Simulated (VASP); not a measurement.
# EuS (Fm-3m) in VASP: notebook, part 2 of 2

VASP 6.6.1. The steps go on from the part before.

## Step 10: Equation of state, PBEsol, collinear spin, ferromagnetic start, 25.37 Å³/atom (volume scaled by 0.96)

The input, INCAR:

```
SYSTEM = EuS
ALGO = Normal
EDIFF = 1E-7
ENCUT = 520
GGA = PS
ISIF = 2
ISMEAR = -1
ISPIN = 2
LASPH = .True.
LCHARG = .False.
LMAXMIX = 6
LORBIT = 11
LREAL = .False.
LWAVE = .False.
MAGMOM = 7 0
NBANDS = 22
NELM = 150
PREC = Accurate
SIGMA = 0.05
```

The input, KPOINTS:

```
k-points
0
Gamma
  8 8 8
  0 0 0
```

The input, POSCAR:

```
EuS
1.0
    0.0000000000      2.9382450654      2.9382450654
    2.9382450654      0.0000000000      2.9382450654
    2.9382450654      2.9382450654      0.0000000000
Eu S
1 1
Direct
    0.0000000000      0.0000000000      0.0000000000
    0.5000000000      0.5000000000      0.5000000000
```

On the command line:

```sh
cat potpaw_PBE.64/Eu/POTCAR potpaw_PBE.64/S/POTCAR > POTCAR
mpirun -np 1 vasp_std > vasp.out
```

Wall time 46 s (1 thread of Intel Xeon 6975P-C (Granite Rapids), shared host); peak memory 0.23 GiB.

It converged, with:

```yaml
Free_energy: -20.5405 eV
Pressure: -4.2 GPa
Band_gap_on_the_k_mesh: none (metal or under the smearing width)
Net_moment: 6.96 μB per cell
Site_moments: Eu +6.57; S -0.07 μB
Valence_electrons_inside_the_program's_atomic_spheres: Eu 14.71; S 3.72
```

Caveat: the PAW data sets were made with another functional, which shifts forces and pressure a little; spin-orbit coupling is left out, which moves the levels of the heavy elements; a cell with one magnetic atom can't hold antiferromagnetic order, which such compounds often take; without U or exact exchange the f levels are misplaced, which can close gaps and shift moments and volumes.

## Step 11: Equation of state, PBEsol, collinear spin, ferromagnetic start, 25.90 Å³/atom (volume scaled by 0.98)

INCAR is that of step 10.

KPOINTS is that of step 10.

The input, POSCAR:

```
EuS
1.0
    0.0000000000      2.9585094648      2.9585094648
    2.9585094648      0.0000000000      2.9585094648
    2.9585094648      2.9585094648      0.0000000000
Eu S
1 1
Direct
    0.0000000000      0.0000000000      0.0000000000
    0.5000000000      0.5000000000      0.5000000000
```

On the command line:

```sh
cat potpaw_PBE.64/Eu/POTCAR potpaw_PBE.64/S/POTCAR > POTCAR
mpirun -np 1 vasp_std > vasp.out
```

Run time: 53 s. Hardware: 1 thread of Intel Xeon 6975P-C (Granite Rapids), shared host; peak memory 0.24 GiB.

The run converged. Its results:

```
Free energy                                           : -20.5104 eV
Pressure                                              : -5.1 GPa
Band gap on the k mesh                                : none (metal or under the smearing width)
Net moment                                            : 6.97 μB per cell
Site moments                                          : Eu +6.58; S -0.07 μB
Valence electrons inside the program's atomic spheres : Eu 14.71; S 3.72
```

Caveat: the PAW data sets were made with another functional, which shifts forces and pressure a little; spin-orbit coupling is left out, which moves the levels of the heavy elements; a cell with one magnetic atom can't hold antiferromagnetic order, which such compounds often take; without U or exact exchange the f levels are misplaced, which can close gaps and shift moments and volumes.

## Step 12: Equation of state, PBEsol, collinear spin, ferromagnetic start, 26.95 Å³/atom (volume scaled by 1.02)

INCAR is that of step 11.

KPOINTS is that of step 11.

The input, POSCAR:

```
EuS
1.0
    0.0000000000      2.9982257404      2.9982257404
    2.9982257404      0.0000000000      2.9982257404
    2.9982257404      2.9982257404      0.0000000000
Eu S
1 1
Direct
    0.0000000000      0.0000000000      0.0000000000
    0.5000000000      0.5000000000      0.5000000000
```

Potentials or basis: VASP PAW PBE potentials, release 64 (Eu, S).

On the command line:

```sh
cat potpaw_PBE.64/Eu/POTCAR potpaw_PBE.64/S/POTCAR > POTCAR
mpirun -np 1 vasp_std > vasp.out
```

It took 62 s on 1 thread of Intel Xeon 6975P-C (Granite Rapids), shared host; peak memory 0.23 GiB.

It converged, with:

```yaml
Free_energy: -20.4353 eV
Pressure: -6.4 GPa
Band_gap_on_the_k_mesh: none (metal or under the smearing width)
Net_moment: 6.98 μB per cell
Site_moments: Eu +6.59; S -0.07 μB
Valence_electrons_inside_the_program's_atomic_spheres: Eu 14.70; S 3.71
```

Caveat: the PAW data sets were made with another functional, which shifts forces and pressure a little; spin-orbit coupling is left out, which moves the levels of the heavy elements; a cell with one magnetic atom can't hold antiferromagnetic order, which such compounds often take; without U or exact exchange the f levels are misplaced, which can close gaps and shift moments and volumes.

## Step 13: Equation of state, PBEsol, collinear spin, ferromagnetic start, 27.48 Å³/atom (volume scaled by 1.04)

INCAR is that of step 12.

KPOINTS is that of step 12.

The input, POSCAR:

```
EuS
1.0
    0.0000000000      3.0176952843      3.0176952843
    3.0176952843      0.0000000000      3.0176952843
    3.0176952843      3.0176952843      0.0000000000
Eu S
1 1
Direct
    0.0000000000      0.0000000000      0.0000000000
    0.5000000000      0.5000000000      0.5000000000
```

On the command line:

```sh
cat potpaw_PBE.64/Eu/POTCAR potpaw_PBE.64/S/POTCAR > POTCAR
mpirun -np 1 vasp_std > vasp.out
```

It took 51 s on 1 thread of Intel Xeon 6975P-C (Granite Rapids), shared host; peak memory 0.23 GiB.

It converged, with:

```
Free energy                                           : -20.3914 eV
Pressure                                              : -7.0 GPa
Band gap on the k mesh                                : none (metal or under the smearing width)
Net moment                                            : 6.98 μB per cell
Site moments                                          : Eu +6.60; S -0.07 μB
Valence electrons inside the program's atomic spheres : Eu 14.69; S 3.70
```

Caveat: the PAW data sets were made with another functional, which shifts forces and pressure a little; spin-orbit coupling is left out, which moves the levels of the heavy elements; a cell with one magnetic atom can't hold antiferromagnetic order, which such compounds often take; without U or exact exchange the f levels are misplaced, which can close gaps and shift moments and volumes.

## Step 14: Equation of state, PBEsol, collinear spin, ferromagnetic start, 28.01 Å³/atom (volume scaled by 1.06)

INCAR is that of step 13.

KPOINTS is that of step 13.

The input, POSCAR:

```
EuS
1.0
    0.0000000000      3.0369167916      3.0369167916
    3.0369167916      0.0000000000      3.0369167916
    3.0369167916      3.0369167916      0.0000000000
Eu S
1 1
Direct
    0.0000000000      0.0000000000      0.0000000000
    0.5000000000      0.5000000000      0.5000000000
```

On the command line:

```sh
cat potpaw_PBE.64/Eu/POTCAR potpaw_PBE.64/S/POTCAR > POTCAR
mpirun -np 1 vasp_std > vasp.out
```

Run time: 49 s. Hardware: 1 thread of Intel Xeon 6975P-C (Granite Rapids), shared host; peak memory 0.24 GiB.

The run converged. Its results:

```yaml
Free_energy: -20.3440 eV
Pressure: -7.5 GPa
Band_gap_on_the_k_mesh: none (metal or under the smearing width)
Net_moment: 6.99 μB per cell
Site_moments: Eu +6.61; S -0.07 μB
Valence_electrons_inside_the_program's_atomic_spheres: Eu 14.69; S 3.69
```

Caveat: the PAW data sets were made with another functional, which shifts forces and pressure a little; spin-orbit coupling is left out, which moves the levels of the heavy elements; a cell with one magnetic atom can't hold antiferromagnetic order, which such compounds often take; without U or exact exchange the f levels are misplaced, which can close gaps and shift moments and volumes.

## Step 15: Equation of state, PBEsol, collinear spin, ferromagnetic start

Potentials or basis: VASP PAW PBE potentials, release 64 (Eu, S).

This step only gathers the single runs of the series.

Results:

| Item | Value |
| --- | --- |
| Equilibrium volume | 23.40 Å³/atom (rough: see the caveat) |
| Bulk modulus | 61 GPa (rough) |

Energy against volume, from the lowest point:
```csv
volume (Å³/atom),energy (meV/atom)
24.838,0.00
25.367,12.14
25.895,27.21
26.424,44.85
26.952,64.77
27.481,86.69
28.009,110.41
```

Caveat: the minimum lies near or beyond the end of the volumes run; the PAW data sets were made with another functional, which shifts forces and pressure a little; spin-orbit coupling is left out, which moves the levels of the heavy elements; without U or exact exchange the f levels are misplaced, which can close gaps and shift moments and volumes. The state reached can hang on the start; a lower one may exist.
